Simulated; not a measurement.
**Calculated 43Ca NMR of the central transition for Ca2TiAlSi2O9F**

Cell: a Materials Project structure (computed, not necessarily an observed phase), atoms as given.

```
Ca Ti Al Si O F
1.0
     5.42506    0.00000    0.00000
    -1.47293    5.26797    0.00000
    -1.77707   -2.40434    6.49371
Ca Ti Al Si O F
2 1 1 2 9 1
Direct
  0.17100 0.84010 0.75570
  0.82875 0.16149 0.24437
  0.50617 0.49336 0.47818
  0.50106 0.49889 0.00419
  0.17849 0.81020 0.24471
  0.82005 0.19080 0.75685
  0.60641 0.19692 0.88454
  0.18792 0.60984 0.38528
  0.39038 0.80412 0.11470
  0.81385 0.39265 0.61860
  0.25304 0.12005 0.40772
  0.13002 0.25940 0.90800
  0.74372 0.87935 0.59865
  0.86960 0.74147 0.09027
  0.56954 0.42894 0.24652
  0.43001 0.57242 0.76172
```

Atoms are numbered from 1 in the order listed; like atoms form one site, named after its first atom.

All values are calculated (DFT, r2SCAN, plane waves and PAW, scalar-relativistic, 500 eV cutoff, Γ-centred 5×5×4 k-points, Fermi–Dirac smearing 0.02 eV), not measured.

43Ca has I = 7/2 and Q = -40.80 mb (Pyykkö 2018); at 35.2 T its Larmor frequency is ν₀ = 101.0 MHz. Only the quadrupole interaction is simulated: positions count from each site's isotropic chemical shift, and J coupling is left out, as are shift anisotropy and dipolar coupling, which fast spinning averages.

Question: What does the 43Ca spectrum (fast magic-angle spinning) show for each site?

Answer: 

```json
{"site": "Ca1", "first shell": "1 F at 2.29 Å, 6 O at 2.37–2.66 Å", "C_Q (MHz)": "-5.08", "η": "0.17", "P_Q (MHz)": "5.11", "δ_QIS (ppm)": "-6.52", "breadth (kHz)": "1.48"}
{"site": "Ca2", "first shell": "7 O at 2.29–2.68 Å", "C_Q (MHz)": "-5.73", "η": "0.43", "P_Q (MHz)": "5.91", "δ_QIS (ppm)": "-8.73", "breadth (kHz)": "2.04"}
```

δ_QIS = −(ν_Q²/30ν₀²)[I(I+1) − 3/4](1 + η²/3) × 10⁶ ppm with ν_Q = 3|C_Q|/[2I(2I−1)]; it falls as 1/B₀² in ppm, and the breadth as 1/B₀ in kHz.

At this cell the r2SCAN pressure is -6 GPa, so with r2SCAN the cell would shrink if it were relaxed. The entry's cell may itself be off. The largest force is 0.4 eV/Å, so the atoms aren't at the calculated equilibrium and relaxing them would move these values.

The run behind this (16 atoms in its input) took 3.2 min (wall time) on one thread of Arm Neoverse V1. Command: `dft run input.yaml --threads 1 --pin off --max-ram 2560MiB --backend cpu --events-out ev --progress --plain --runs-dir out`. The host was shared, so the time is rough. The program was a development build.
